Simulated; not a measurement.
Runs of the program on WO3. Symmetry: Pm-3m, No. 221, cubic system. The conventional cell has a = 3.806 Å, b = 3.806 Å, c = 3.806 Å, α = 90.00°, β = 90.00°, γ = 90.00°. W (site symmetry m-3m) has 6 O at 1.90 Å as nearest neighbours. O (site symmetry 4/mmm) is surrounded by 2 W at 1.90 Å. The cell comes from a database or a generator and needn't be the stable form of this composition.

```tsv
level	cutoff (eV)	gap on the mesh (eV)	pressure (GPa)
HSE03	420	1.44	-4.4
B3LYP	420	(a)	(b)
r2SCANh	500	1.56	-4.5
HSE06	420	(c)	-4.8
HSEsol	420	1.59	-8.2
```

Alike in all rows: task band structure; potentials or basis built-in PAW; no spin polarisation; cell as given; k mesh 4 × 4 × 4; smearing fermi-dirac 0.05 eV.

Fill in the values left out.

(a) 2.05; (b) 0.6; (c) 1.66.

Caveats: spin-orbit coupling is left out, which moves the levels of the heavy elements; the PAW data sets come from PBE, with cores solved anew for the run's functional, which leaves a small shift of forces and pressure; the thresholds are loose for stress.

A k mesh can miss the band edges, and the runs leave out spin-orbit coupling on W.

Cost: 5 timed runs behind this (inputs of 4 atoms) took 24 to 71 s of wall time each (median 54 s), on one NVIDIA H100 GPU, with 2 threads of AMD EPYC 7R13 (Zen 3). Among them: r2SCANh band structure, 24 s; HSE06 band structure, 71 s. Each time covers all that its run computed. The hosts were shared, and the program was a development build.
